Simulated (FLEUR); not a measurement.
# SnSe2 (P-3m1) in FLEUR: a series of runs, part 2 of 3

FLEUR MaX-R8.1 (later development tree). Earlier steps stand in the parts before.

## 3. Equation of state, Wu-Cohen GGA, 24.18 Å³/atom (volume scaled by 0.94)

Changes to inp.xml since step 2:

```diff
@@ -6,3 +6,3 @@
    <calculationSetup>
-      <cutoffs Kmax="4.3" Gmax="13.3" GmaxXC="13.3" numbands="0"/>
+      <cutoffs Kmax="4.43" Gmax="13.7" GmaxXC="13.7" numbands="0"/>
       <scfLoop itmax="60" minDistance="0.00001" maxIterBroyd="15" imix="Anderson" alpha="0.05" precondParam="0.0" spinf="2.0" sdNocoIR="T"/>
@@ -24,3 +24,3 @@
       <xi:include xmlns:xi="http://www.w3.org/2001/XInclude" href="sym.xml"> </xi:include>
-      <bulkLattice scale="1.0">
+      <bulkLattice scale="0.9795861087">
          <bravaisMatrix>
@@ -34,3 +34,3 @@
       <species name="Tin (Sn)" element="Sn" atomicNumber="50">
-         <mtSphere radius="2.41" gridPoints="797" logIncrement="0.016"/>
+         <mtSphere radius="2.34" gridPoints="797" logIncrement="0.016"/>
          <atomicCutoffs lmax="10" lnonsphr="8"/>
@@ -50,3 +50,3 @@
       <species name="Selenium (Se)" element="Se" atomicNumber="34">
-         <mtSphere radius="2.28" gridPoints="753" logIncrement="0.017"/>
+         <mtSphere radius="2.21" gridPoints="753" logIncrement="0.017"/>
          <atomicCutoffs lmax="9" lnonsphr="7"/>
```

Potentials or basis: all-electron, FLAPW.

Command:

```console
$ inpgen -f crystal.txt -profile fastHighL
$ # inp.xml edited to the form shown
$ fleur_MPI
```

Standard output:

```text
Welcome to FLEUR        (www.flapw.de)
      MaX-Release 8.1          (www.max-centre.eu)

 ========== k-point set info ==========
 Selected k-point list: default-1
 k-point list type: mesh
 8 x 8 x 5
 Number of k points: 40

 ------------Calculation Setup---------------------------
 Number of MPI-tasks      :            1
 Number of PE/node        :            1
 Number of OMP-threads    :            1
 Most efficient MPI parallelization for:
           1           2           4           5           8          10          20          40
 Additional eigenvalue parallelization possible
 Number of basis functions:          841
 Approximate size of matrices (H+S) per k-point:         0.011 GB
 --------------------------------------------------------
 Iteration:     1   Distance:       6.32861440 me/bohr^3
 Iteration:     2   Distance:       5.86445113 me/bohr^3
 Iteration:     3   Distance:       2.69967949 me/bohr^3
 Iteration:     4   Distance:       0.80373869 me/bohr^3
 Iteration:     5   Distance:       0.69508924 me/bohr^3
 Iteration:     6   Distance:       0.15458371 me/bohr^3
 Iteration:     7   Distance:       0.05513789 me/bohr^3
 Iteration:     8   Distance:       0.04598336 me/bohr^3
 Iteration:     9   Distance:       0.01406801 me/bohr^3
 Iteration:    10   Distance:       0.00287821 me/bohr^3
 Iteration:    11   Distance:       0.00173192 me/bohr^3
 Iteration:    12   Distance:       0.00017447 me/bohr^3
 Iteration:    13   Distance:       0.00013447 me/bohr^3
 Iteration:    14   Distance:       0.00002435 me/bohr^3
 Iteration:    15   Distance:       0.00000377 me/bohr^3

 ********************************************************************
 Run finished successfully
 Stop message:
   all done
 ********************************************************************
```

out.xml (last iteration):

```text
<iteration numberForCurrentRun="   15" overallNumber="   15">
         <energyParameters units="Htr">
            <atomicEP atomType="1" spin="1" branch="5s" branchLowest="-4.51" branchHighest="1.13" value="-0.1125078143"/>
            <atomicEP atomType="1" spin="1" branch="5p" branchLowest="-2.88" branchHighest="1.88" value="0.0756985414"/>
            <atomicEP atomType="1" spin="1" branch="4d" branchLowest="-16.98" branchHighest="-0.48" value="-0.5400382254"/>
            <atomicEP atomType="1" spin="1" branch="4f" branchLowest="-9.99" branchHighest="1.99" value="0.4075698033"/>
            <loAtomicEP atomType="1" spin="1" branch="4s" branchLowest="-30.63" branchHighest="-4.51" value="-4.5168480498"/>
            <loAtomicEP atomType="1" spin="1" branch="4p" branchLowest="-25.25" branchHighest="-2.88" value="-2.9016883575"/>
            <loAtomicEP atomType="1" spin="1" branch="4p" branchLowest="-25.25" branchHighest="-2.88" value="-2.9016883575"/>
            <loAtomicEP atomType="1" spin="1" branch="4d" branchLowest="-16.98" branchHighest="-0.48" value="-0.5526725451"/>
            <loAtomicEP atomType="1" spin="1" branch="4f" branchLowest="-9.99" branchHighest="1.99" value="0.4075724445"/>
            <atomicEP atomType="2" spin="1" branch="4s" branchLowest="-7.37" branchHighest="0.46" value="-0.2552210710"/>
            <atomicEP atomType="2" spin="1" branch="4p" branchLowest="-5.16" branchHighest="1.18" value="0.0658171309"/>
            <atomicEP atomType="2" spin="1" branch="4d" branchLowest="-1.49" branchHighest="2.42" value="0.3152662146"/>
            <atomicEP atomType="2" spin="1" branch="4f" branchLowest="-9.99" branchHighest="3.36" value="0.4798550937"/>
            <loAtomicEP atomType="2" spin="1" branch="3d" branchLowest="-9.99" branchHighest="-1.49" value="-1.4924482988"/>
            <loAtomicEP atomType="2" spin="1" branch="4s" branchLowest="-7.37" branchHighest="0.46" value="-0.2552210710"/>
            <loAtomicEP atomType="2" spin="1" branch="4p" branchLowest="-5.16" branchHighest="1.18" value="0.0632051229"/>
            <loAtomicEP atomType="2" spin="1" branch="4f" branchLowest="-9.99" branchHighest="3.36" value="0.4798571355"/>
         </energyParameters>
         <eigenvalues>
            <eigenvaluesAt spin="1" ikpt="1" k_x="0.00000000" k_y="0.00000000" k_z="0.00000000">
                      -4.5168402728       -2.8932130251       -2.8932130251       -2.8929925026       -1.4953240277
                      -1.4953240277       -1.4953227149       -1.4953227149       -1.4940527637       -1.4940527637
                      -1.4940197085       -1.4940197085       -1.4935217141       -1.4935062530       -0.5555758783
                      -0.5555758783       -0.5535372590       -0.5528378363       -0.5528378363       -0.3063659624
                      -0.2319580763       -0.0044917372        0.1991928204        0.1991928204        0.2120139758
                       0.2120139758        0.2279950934        0.2745819264        0.3328935716        0.4003959236
                       0.4003959236        0.5264160921        0.5582938913        0.5582938914        0.5909764914
                       0.5994641855        0.6282889838        0.6282889838        0.6514066375        0.6514066375
                       0.6825801653        0.6854698944
            </eigenvaluesAt>
            <eigenvaluesAt spin="1" ikpt="2" k_x="0.00000000" k_y="0.00000000" k_z="0.20000000">
                      -4.5168402685       -2.8932131170       -2.8932131170       -2.8929922004       -1.4953255889
                      -1.4953255889       -1.4953233697       -1.4953233696       -1.4940490302       -1.4940490302
                      -1.4940218898       -1.4940218898       -1.4935164540       -1.4935062281       -0.5555761167
                      -0.5555761167       -0.5535317256       -0.5528376868       -0.5528376868       -0.3042788733
[... 46 lines left out ...]
            <state n="3" l="1" j="0.5" energy="-26.3287274019" weight="1.0000000000"/>
            <state n="3" l="1" j="1.5" energy="-24.7810790010" weight="2.0000000000"/>
            <state n="3" l="2" j="1.5" energy="-17.1754874236" weight="2.0000000000"/>
            <state n="3" l="2" j="2.5" energy="-16.8560079686" weight="3.0000000000"/>
         </coreStates>
         <coreStates atomType="     2" atomicNumber=" 34" spin="1" kinEnergy="   2279.1714029822" eigValSum="  -1389.3921725840" lostElectrons=" 0.000204">
            <state n="1" l="0" j="0.5" energy="-458.8415921748" weight="1.0000000000"/>
            <state n="2" l="0" j="0.5" energy="-58.5590497558" weight="1.0000000000"/>
            <state n="2" l="1" j="0.5" energy="-52.5045081567" weight="1.0000000000"/>
            <state n="2" l="1" j="1.5" energy="-50.9695924052" weight="2.0000000000"/>
            <state n="3" l="0" j="0.5" energy="-7.3740942516" weight="1.0000000000"/>
            <state n="3" l="1" j="0.5" energy="-5.3032349484" weight="1.0000000000"/>
            <state n="3" l="1" j="1.5" energy="-5.0872110971" weight="2.0000000000"/>
         </coreStates>
         <allElectronCharges>
            <spinDependentCharge spin="1" total="118.0000000" interstitial="6.5475650" mtSpheres="111.4524350"/>
            <totalCharge value="117.9999999928"/>
         </allElectronCharges>
         <moessbauerParams unitsHFF="kG" unitsIS="e/bohr^3" unitsEFG="Htr/bohr^2">
            <coreIsomerShift atomType="1" isTotal="193487.16068">
               <shell n="1" l="0" isomerShift="169224.91303"/>
               <shell n="2" l="0" isomerShift="19833.02848"/>
               <shell n="2" l="1" isomerShift="477.84029"/>
               <shell n="3" l="0" isomerShift="3851.17533"/>
               <shell n="3" l="1" isomerShift="100.20353"/>
               <shell n="3" l="2" isomerShift="0.00002"/>
            </coreIsomerShift>
            <coreIsomerShift atomType="2" isTotal="39942.65796">
               <shell n="1" l="0" isomerShift="35664.30538"/>
               <shell n="2" l="0" isomerShift="3656.90037"/>
               <shell n="2" l="1" isomerShift="36.86426"/>
               <shell n="3" l="0" isomerShift="578.69976"/>
               <shell n="3" l="1" isomerShift="5.88819"/>
            </coreIsomerShift>
            <isomerShift atomType="1" nucleusRadius="0.0001161" averageDensity="194324.15164"/>
            <isomerShift atomType="2" nucleusRadius="0.0001013" averageDensity="39999.75389"/>
            <electricFieldGradient atomType="1" VXX="-0.02598" VYY="-0.02598" VZZ="0.05196" asymParam="0.00000">
            </electricFieldGradient>
            <electricFieldGradient atomType="2" VXX="0.52097" VYY="0.52097" VZZ="-1.04193" asymParam="0.00000">
            </electricFieldGradient>
         </moessbauerParams>
         <totalEnergy                                    value="   -11037.8566674419" units="Htr">
            <sumOfEigenvalues                            value="    -6538.9333497890">
               <coreElectrons value="-6477.5579581823"/>
               <valenceElectrons value="-61.3753916067"/>
            </sumOfEigenvalues>
            <densityCoulombPotentialIntegral value="-17574.8753365491"/>
            <densityEffectivePotentialIntegral value="-18019.5193292065"/>
            <chargeDenXCDenIntegral value="-339.8253168659"/>
            <FockExchangeEnergyValence value="0.0000000000"/>
            <FockExchangeEnergyCore value="0.0000000000"/>
            <atomTypeDependentContributions atomType="1">
               <electronNucleiInteractionDifferentMTs value="7479.5962210120"/>
               <MadelungTerm value="-28.9071614322"/>
            </atomTypeDependentContributions>
            <atomTypeDependentContributions atomType="2">
               <electronNucleiInteractionDifferentMTs value="5845.4948098117"/>
               <MadelungTerm value="-37.1814694630"/>
            </atomTypeDependentContributions>
            <tkbTimesEntropy value="0.0000000000"/>
            <freeEnergy value="-11037.8566674419"/>
            <extrapolationTo0K value="-11037.8566674419"/>
         </totalEnergy>
         <densityConvergence units="me/bohr^3">
            <chargeDensity spin="1" distance="0.0000037654"/>
         </densityConvergence>
      </iteration>
```

Wall time 2.1 min (1 thread of AMD EPYC 7R43 (Zen 3), shared host); peak memory 0.08 GiB.

Results:

| Item | Value |
| --- | --- |
| Free energy | -300355.3811 eV |
| Band gap on the k mesh | 0.80 eV, indirect (least direct gap 1.27 eV) |
| Valence electrons inside the program's atomic spheres | Sn 19.51; Se 13.97 (radii Sn 2.34, Se 2.21 bohr) |

Caveat: spin-orbit coupling is left out, which moves the levels of the heavy elements; an odd mesh through Γ misses points on the zone boundary, where band edges often lie.

## 4. Equation of state, Wu-Cohen GGA, 24.70 Å³/atom (volume scaled by 0.96)

Changes to inp.xml since step 3:

```diff
@@ -24,3 +24,3 @@
       <xi:include xmlns:xi="http://www.w3.org/2001/XInclude" href="sym.xml"> </xi:include>
-      <bulkLattice scale="0.9795861087">
+      <bulkLattice scale="0.9864848297">
          <bravaisMatrix>
```

Command:

```console
$ inpgen -f crystal.txt -profile fastHighL
$ # inp.xml edited to the form shown
$ fleur_MPI
```

Run time: 2.2 min. Hardware: 1 thread of AMD EPYC 7R43 (Zen 3), shared host; peak memory 0.09 GiB.

The run converged. Its results:

* Free energy: -300355.4504 eV
* Band gap on the k mesh: 0.78 eV, indirect (least direct gap 1.17 eV)
* Valence electrons inside the program's atomic spheres: Sn 19.48; Se 13.96 (radii Sn 2.34, Se 2.21 bohr)

Caveat: spin-orbit coupling is left out, which moves the levels of the heavy elements; an odd mesh through Γ misses points on the zone boundary, where band edges often lie.

## 5. Equation of state, Wu-Cohen GGA, 25.73 Å³/atom

Changes to inp.xml since step 4:

```diff
@@ -24,3 +24,3 @@
       <xi:include xmlns:xi="http://www.w3.org/2001/XInclude" href="sym.xml"> </xi:include>
-      <bulkLattice scale="0.9864848297">
+      <bulkLattice scale="1.0000000000">
          <bravaisMatrix>
```

Command:

```console
$ inpgen -f crystal.txt -profile fastHighL
$ # inp.xml edited to the form shown
$ fleur_MPI
```

It took 2.5 min on 1 thread of AMD EPYC 7R43 (Zen 3), shared host; peak memory 0.08 GiB.

The run converged. Its results:

```yaml
Free_energy: -300355.5348 eV
Band_gap_on_the_k_mesh: 0.73 eV, indirect (least direct gap 0.98 eV)
Valence_electrons_inside_the_program's_atomic_spheres: Sn 19.45; Se 13.93 (radii Sn 2.34, Se 2.21 bohr)
```

Caveat: spin-orbit coupling is left out, which moves the levels of the heavy elements; an odd mesh through Γ misses points on the zone boundary, where band edges often lie.

## 6. Equation of state, Wu-Cohen GGA, 26.76 Å³/atom (volume scaled by 1.04)

Changes to inp.xml since step 5:

```diff
@@ -24,3 +24,3 @@
       <xi:include xmlns:xi="http://www.w3.org/2001/XInclude" href="sym.xml"> </xi:include>
-      <bulkLattice scale="1.0000000000">
+      <bulkLattice scale="1.0131594038">
          <bravaisMatrix>
```

Potentials or basis: all-electron, FLAPW.

Command:

```console
$ inpgen -f crystal.txt -profile fastHighL
$ # inp.xml edited to the form shown
$ fleur_MPI
```

Wall time 2.5 min (1 thread of AMD EPYC 7R43 (Zen 3), shared host); peak memory 0.09 GiB.

Results (log left out):

| Item | Value |
| --- | --- |
| Free energy | -300355.5596 eV |
| Band gap on the k mesh | 0.68 eV, indirect (least direct gap 0.83 eV) |
| Valence electrons inside the program's atomic spheres | Sn 19.42; Se 13.91 (radii Sn 2.34, Se 2.21 bohr) |

Caveat: spin-orbit coupling is left out, which moves the levels of the heavy elements; an odd mesh through Γ misses points on the zone boundary, where band edges often lie.

## 7. Equation of state, Wu-Cohen GGA, 27.27 Å³/atom (volume scaled by 1.06)

Changes to inp.xml since step 6:

```diff
@@ -24,3 +24,3 @@
       <xi:include xmlns:xi="http://www.w3.org/2001/XInclude" href="sym.xml"> </xi:include>
-      <bulkLattice scale="1.0131594038">
+      <bulkLattice scale="1.0196128224">
          <bravaisMatrix>
```

Command:

```console
$ inpgen -f crystal.txt -profile fastHighL
$ # inp.xml edited to the form shown
$ fleur_MPI
```

It took 2.8 min on 1 thread of AMD EPYC 7R43 (Zen 3), shared host; peak memory 0.1 GiB.

It converged, with:

```yaml
Free_energy: -300355.5535 eV
Band_gap_on_the_k_mesh: 0.65 eV, indirect (least direct gap 0.76 eV)
Valence_electrons_inside_the_program's_atomic_spheres: Sn 19.40; Se 13.89 (radii Sn 2.34, Se 2.21 bohr)
```

Caveat: spin-orbit coupling is left out, which moves the levels of the heavy elements; an odd mesh through Γ misses points on the zone boundary, where band edges often lie.

## 8. Equation of state, Wu-Cohen GGA

No new run: the results of the series are fitted here.

Results:

```
Equilibrium volume                        : 26.74 Å³/atom
Bulk modulus at fixed shape and positions : 64 GPa
Pressure derivative of the bulk modulus   : 4.8 (rough: it moves with the points fitted)
```

Energy against volume, from the lowest point:
| volume (Å³/atom) | energy (meV/atom) |
| --- | --- |
| 24.182 | 59.51 |
| 24.697 | 36.43 |
| 25.726 | 8.27 |
| 26.755 | 0.00 |
| 27.270 | 2.05 |

Caveat: the cell was scaled at fixed shape and fractional positions, which overstates the stiffness of a crystal with free parameters, most of all of layers and chains.

[end of part 2 of 3]
